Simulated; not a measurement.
**TbTl (Pm-3m): spin–orbit coupling, moments along [001]**

These are results of DFT, PBE, all-electron LAPW, Dirac equation with spin-orbit coupling, not measurements.

Command: `dft run input.yaml --threads 3 --pin off --max-ram 6144MiB --backend cpu --events-out ev --progress --plain --runs-dir out`

The folder start holds the state saved by an earlier run of the same cell, from which the iterations begin.

```yaml
crystal:
  lattice:
    - [3.76, 0.0, 0.0]
    - [0.0, 3.76, 0.0]
    - [0.0, 0.0, 3.76]
  atoms:
    - { symbol: Tb, position: [0.0, 0.0, 0.0], spin: 5.9, spin_axis: [0.0, 0.0, 1.0] }
    - { symbol: Tl, position: [0.5, 0.5, 0.5] }
magnetization:
  noncollinear: true
  spin_orbit: true
kpoints:
  mp_grid: { grid: [7, 7, 7] }
scf:
  occupations: { method: fermi_dirac, width: 0.1 }
  convergence: { dr2_threshold: 1.0e-08 }
  max_iter: 60
hamiltonian:
  xc: pbe
  pseudopotentials: { kind: all_electron, lapw: { basis_error: 0.00025 } }
output:
  eigenvalues: false
  hubbard: { sites: [{ species: Tb, l: f }] }
checkpoint:
  write: state
  compress: false
  write_every: 100000
  read: start
```

Output:

```
Warning: checkpoint.read: spin treatment differs: saved collinear, current noncollinear; the saved charge density seeds this run and the saved magnetisation is carried along the axis that this deck's starting moments share; the saved density holds an absolute magnetisation of 6.4e0 μB; saved orbitals and DFT+U occupations are not carried
settings of this run that can trade accuracy for cost: output.eigenvalues: false. Do not mix this run's numbers with those of runs without the same settings; the input reference describes each key
Tb: projections on atomic orbitals take those of the free atom 1s2 2s2 2p6 3s2 3p6 3d10 4s2 4p6 4d10 4f9 5s2 5p6 5d0 6s2, of charge +0.00 (hamiltonian.pseudopotentials.projection_atoms)
Tl: projections on atomic orbitals take those of the free atom 1s2 2s2 2p6 3s2 3p6 3d10 4s2 4p6 4d10 4f14 5s2 5p6 5d10 6s2 6p1, of charge +0.00 (hamiltonian.pseudopotentials.projection_atoms)
LAPW: plane waves up to 7.654 Å⁻¹, error target 2.5e-4 eV per atom; Dirac's equation on spinors; Tb in spheres of 1.650 Å, 35 of its electrons in bands; Tl in spheres of 1.606 Å, 35 of its electrons in bands (how accurate: hamiltonian.pseudopotentials.lapw.basis_error, Limitations)
Engine: dft
Pseudopotentials: kind: all_electron
Pseudopotential: Tb, LAPW, valence charge 35, lapw/all_electron/dirac/gaussian/Tb, Dirac's equation, gaussian nucleus
Pseudopotential: Tl, LAPW, valence charge 35, lapw/all_electron/dirac/gaussian/Tl, Dirac's equation, gaussian nucleus
Functional definition: PBE
  parameter kappa = 0.804
  parameter beta = 0.06672455060314922
  exchange = pbe_x(kappa = kappa, mu = beta*pi^2/3)
  correlation = pbe_c(beta = beta)
Crystal: 2 atoms, lattice volume = 53.157 Å³
Basis set: ecut = 223.19933735782064 eV, 389 PW (Γ), exchange–correlation at level 2
Bands: 84, of which v1, the nominal top of the filled ones, is band 70 counted from 1 (69 counted from 0)
Symmetry: 8 space group operations + 8 with time reversal
Magnetic group: BNS 123.345 (UNI 1005), of the structure as read, at distance tolerance 3.8e-5 Å
k-points: 40 of 343 (time reversal used)
Non-local potential: Tb, projectors of the file, none
Non-local potential: Tl, projectors of the file, none
Initial density: read from a saved state, or passed on in memory by an earlier SCF of this step, an earlier step, the calling program or the single point that the run made first
Starting moments: Σ|m| = 5.9 μB on 1 of 2 sites; this step starts from the density that it was given
Initial wavefunctions: plane waves of lowest kinetic energy (no species holds an atomic orbital)
Functional: x = pbe(κ = 0.804, μ = 0.2195149727645171), c = pbe(β = 0.06672455060314922)
iter 1 solved again at ethr=9.53e-6 eV; its pass at ethr=1.00e-1 eV (dr2=6.67e-3 eV) is discarded
SCF iter   1: F=—  HF=-870817.737740 eV  |F-HF|=—  |Δ(HF+E_count)|=         —  Δρ=2.98e-3  dr2=6.69e-3  dr2_m=1.09e-3  ethr=9.53e-6  |M|=5.92e0 ∫|m|=5.98e0 μB  β_m=0.30  ⟨swp⟩=3.4  Hψ=21969  notcnv=0
the basis was enlarged: its passes take 77.1 MiB over the memory plan, 3 of 3 planned eigensolver slots
preconditioner: auto → Kerker (q_TF=auto, 2.856 Å⁻¹)  [metal: Δε(μ)=0.012 eV  Ē_g=11.668 eV  σ=0.100 eV  W_gap=0.03  n_scr=18 (ndim 8)  ℏωp=27.9 eV  f_vac=0.000  D(μ)=5.38/eV (n_scr^D=80)]
[...]
the basis was enlarged: its passes take 109.6 MiB over the memory plan, 3 of 3 planned eigensolver slots
[...]
SCF iter  27: F=—  HF=-870816.389237 eV  |F-HF|=—  |Δ(HF+E_count)|=  2.33e-10  Δρ=2.81e-6  dr2=1.22e-8  dr2_m=4.94e-11  ethr=1.68e-11 (applied; sched 1.00e-12)  |M|=5.91e0 ∫|m|=5.98e0 μB  β_m=0.92  ⟨swp⟩=2.0  Hψ=10457  notcnv=0
SCF iter  28: F=—  HF=-870816.389237 eV  |F-HF|=—  |Δ(HF+E_count)|=   7.80e-9  Δρ=1.48e-6  dr2=3.29e-9  dr2_m=2.02e-10  ethr=1.70e-11 (applied; sched 1.00e-12)  |M|=5.91e0 ∫|m|=5.98e0 μB  β_m=0.73  ⟨swp⟩=2.8  Hψ=10516  notcnv=0
SCF iter  29: F=—  HF=-870816.389237 eV  |F-HF|=—  |Δ(HF+E_count)|=  3.49e-10  Δρ=1.78e-6  dr2=8.02e-10  dr2_m=3.86e-10  ethr=1.68e-11 (applied; sched 1.00e-12)  |M|=5.91e0 ∫|m|=5.98e0 μB  β_m=0.87  ⟨swp⟩=2.0  Hψ=10457  notcnv=0  recentre
SCF iter  30: F=-870816.389237 eV  HF=-870816.389237 eV  |F-HF|=4.89e-9  |Δ(HF+E_count)|=  3.49e-10  Δρ=6.93e-7  dr2=6.44e-10  dr2_m=5.85e-11  ethr=1.68e-11 (applied; sched 1.00e-12)  |M|=5.91e0 ∫|m|=5.98e0 μB  ⟨swp⟩=2.0  Hψ=10457  notcnv=0
SCF 1 converged in 30 iterations: F = -870816.389237 eV  dr2 = 6.44e-10
WARN: this state was not checked for a lower one beside it: the run's test of it (scf.lower_state_search) could not run behind this SCF: none is made under non-collinear spin (noncollinear)
SCF converged after 30 iterations
Magnetization: |M| = 5.9126 μB,  M = (-0.0000, +0.0000, +5.9126) μB
Absolute magnetization: 5.9787 μB (∫|m|)
  site 0: m = (+0.0000, +0.0000, +5.8401) μB, |m| = 5.8401 μB  (R = 1.65 Å)
  site 1: m = (+0.0000, +0.0000, -0.0234) μB, |m| = 0.0234 μB  (R = 1.61 Å)
Free energy (F): -870816.389237 eV
Harris-Foulkes:  -870816.389237 eV  (|F-HF|=4.89e-9)
Internal energy: -870816.189960 eV  (E = F + TS)
E sigma→0 (E₀):  -870816.289599 eV
Entropy (-TS):   -0.199277 eV (-99.639 meV/atom)
Fermi energy:    17.635035 eV
--- Per-component energies (eV) ---
  E_band       = -4518.595029
  E_kinetic    = 987691.281851
  E_xc         = -17400.518004
  E_electrostatic = -1841106.953807  (all electrons and nuclei)
  E_smearing   = -0.199277  (= −TS)
  E_closure    = 0.000000  (closes the sum)
  E_atoms      = -870804.712191  (free atoms, spherical and without spin; not in F)
  Σ components = -870816.389237   (vs F -870816.389237, Δ=0.00e0)
  Basis errors (estimates in eV, not in F): energy 6.4e-5 per atom: plane waves 5.4e-5 (2.8e-5 summed), levels above the bands 2.9e-19, relativity 3.8e-8, radial functions 9.6e-6, core shells 5.0e-8; eigenvalues (radial functions only) 3.5e-7; not estimated: angular momenta, meshes, grids; target (lapw.basis_error) 2.5e-4; muffin-tin radii Tb 1.650 Å, Tl 1.606 Å
--- Occupation matrices: 1 shell (Löwdin-built; ε = 2.00e-2, provisional) ---
  Tb0 f_4F: site group Oh (m-3m)
  Tb0 f_4F spinor Tr n = 8.3133  λ = 0.015 0.019 0.022 0.054 0.178 0.305 0.745 0.995 0.996 0.996 0.997 0.997 0.997 0.997  [3× z(x2-y2) 0.31 (T2u 0.83) G3/2u(0.62) | xz2 0.45 (T1u 0.67) E1/2u(0.52) | z3 0.99 (T1u 1.00) G3/2u(0.61) | x(x2-3y2) 0.45 (T1u 0.89) G3/2u(0.91) | xyz 0.93 (A2u 0.93) E5/2u(0.94) | 7× xz2 0.14 (T2u 0.43) G3/2u(0.58)]
  Tr n, λ and their labels are of the run-group-symmetrised matrices; stabiliser: 16 of 96 elements of G0×{1,Θ} (closed), max defect 3.8e-15 at τ = 4.2e-3
settings of this run that can trade accuracy for cost: output.eigenvalues: false. Do not mix this run's numbers with those of runs without the same settings; the input reference describes each key
```

Site moments (μB): Tb1 (0.00, 0.00, 5.84); Tl2 (0.00, 0.00, -0.02). Cell moment 5.91 μB.

Without U a semilocal functional puts the f levels too near the Fermi level, which can change moments and the order of magnetic states; site and cell moments are spin moments. In at least one run the program's final test of stability wasn't made or came to no verdict. With open f shells a run can end in a state that isn't the lowest. The state reached may lie above the lowest one, so it isn't offered as the ground state. These are results for the start and cell typed. The real compound can order otherwise, in a larger cell, or not at all, since semilocal functionals at zero temperature often overstate magnetism.

It took 4 min on 3 threads of Arm Neoverse V1, on a shared host, peak memory 1.2 GiB.
